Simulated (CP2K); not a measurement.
Runs of CP2K 2026.2 on TiMo. The structure is orthorhombic, space group Cmmm (No. 65). The conventional cell has a = 3.187 Å, b = 4.721 Å, c = 4.251 Å, α = 90.00°, β = 90.00°, γ = 90.00°. Mo (site symmetry mmm) has 4 Ti at 2.66 Å and 4 Mo at 2.85 Å as nearest neighbours. Ti (site symmetry mmm) has 4 Mo at 2.66 Å and 4 Ti at 2.85 Å as nearest neighbours. The cell comes from a database or a generator and needn't be the stable form of this composition.

| potentials or basis | ADDED_MOS | gap on the mesh (eV) | pressure (GPa) |
| --- | --- | --- | --- |
| POTENTIAL_UZH Mo GTH-PBE-q14, Ti GTH-PBE-q12; TZVP-MOLOPT-PBE-GTH basis | [16] | none | 0.5 |
| GTH_POTENTIALS Mo GTH-PBE-q14, Ti GTH-PBE-q12; SZV-MOLOPT-SR-GTH basis | [7] | none | (a) |
| GTH_POTENTIALS Mo GTH-PBE-q14, Ti GTH-PBE-q12; DZVP-MOLOPT-SR-GTH basis | [16] | none | -0.2 |
| GTH_POTENTIALS Mo GTH-PBE-q14, Ti GTH-PBE-q12; TZVP-MOLOPT-SR-GTH basis | [16] | none | 0.3 |
| POTENTIAL_UZH Mo GTH-PBE-q14, Ti GTH-PBE-q12; TZV2P-MOLOPT-PBE-GTH basis | [16] | none | 0.5 |
| POTENTIAL_UZH Mo GTH-PBE-q14, Ti GTH-PBE-q12; ccGRB-D basis | [16] | none | (b) |
| POTENTIAL_UZH Mo GTH-PBE-q14, Ti GTH-PBE-q12; DZVP-MOLOPT-PBE-GTH basis | [16] | none | 0.4 |

Alike in all rows: task single point; level PBE; no spin polarisation; cell as given; k mesh 10 × 10 × 6; smearing fermi-dirac 0.05 eV.

Fill in the values left out.

(a) -5.1; (b) -0.1.

Caveats: the basis of atomic orbitals isn't converged, which shifts pressures, moduli and gaps; a minimal basis gives rough bond lengths, pressures and levels (some runs).

A k mesh can miss the band edges, and the runs leave out spin-orbit coupling on Mo.

A gap of «none» marks a metal or a gap under the smearing width.

Timing: 7 timed runs behind this (PBE single point; inputs of 2 atoms) needed 28 s to 2.7 min of wall time each (median 1.8 min), on one thread of Arm Neoverse V2. Launch command: `OMP_NUM_THREADS=1 cp2k.psmp -i timo_scf.inp -o timo_scf.out`. The hosts were shared, so the times are rough.
